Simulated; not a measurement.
**BiClO: experiment and calculation**

**The experiment to reproduce.**

From a printed reference work, data compilation, for a bulk crystal of BiClO: lattice constant a 3.883 Å; lattice constant c 7.347 Å.

The results are compared with them further down.

Theory: DFT PBEsol, scalar-relativistic, plane waves, PAW.

Cutoff 420 eV; k points 6×6×4 on the computed 6-atom cell (Γ-centred); Gaussian smearing, width 0.02 eV; no spin polarisation.

Relaxed structure, symmetry kept:

Space group P4/nmm:1 (No. 129). a = 3.879 Å, b = 3.879 Å, c = 7.364 Å, α = 90.00°, β = 90.00°, γ = 90.00°
| atom | site | symmetry | x | y | z |
| --- | --- | --- | --- | --- | --- |
| Bi | 2c | 4mm | 0.5000 | 0.0000 | 0.3287 |
| Cl | 2c | 4mm | 0.0000 | 0.5000 | 0.1495 |
| O | 2b | -4m2 | 0.0000 | 0.0000 | 0.5000 |

| Item | Value |
| --- | --- |
| Space group | P4/nmm (No. 129) |
| Volume per atom | 18.47 Å³ |
| Formation energy from the elements' standard states (uncorrected) | -1.342 eV/atom |
| Kohn–Sham band gap | 2.51 eV, indirect from (0.000, 0.411, -0.500) to Z |
| Löwdin character of the top 1 eV of the valence band | Cl 3p 58 %, O 2p 33 % |
| Löwdin character of the lowest 1 eV of the conduction band | Bi 6p 72 %, O 2s 10 % |
| Electron masses at the edge by Cartesian direction of the standard setting (m_e; degenerate bands sorted by energy; no spin-orbit coupling) | x: 0.29; y: 0.29; z: 0.59 |
| Hole masses at the edge by Cartesian direction of the standard setting (m_e; degenerate bands sorted by energy; no spin-orbit coupling) | x: 0.58; y: 0.92; z: 9.1 |
| Bader charges (e) | Bi (2 in the cell) 1.83, Cl (2 in the cell) -0.66, O (2 in the cell) -1.17 |

Spin-orbit coupling is left out, which matters for the bands of heavy elements.

Measured lattice constant a of BiClO: 3.883 Å (a printed reference work, data compilation). This calculation gives 3.879 Å (-0.1 %). Against the measured lattice constant c of BiClO, 7.347 Å (a printed reference work, data compilation), the calculated 7.364 Å is off by +0.2 %. The calculation is for 0 K without zero-point motion.

Cost: 8 runs of about 5.5 core-minutes in all, on Intel Xeon Platinum 8259CL (Skylake/Cascade Lake) (shared hosts).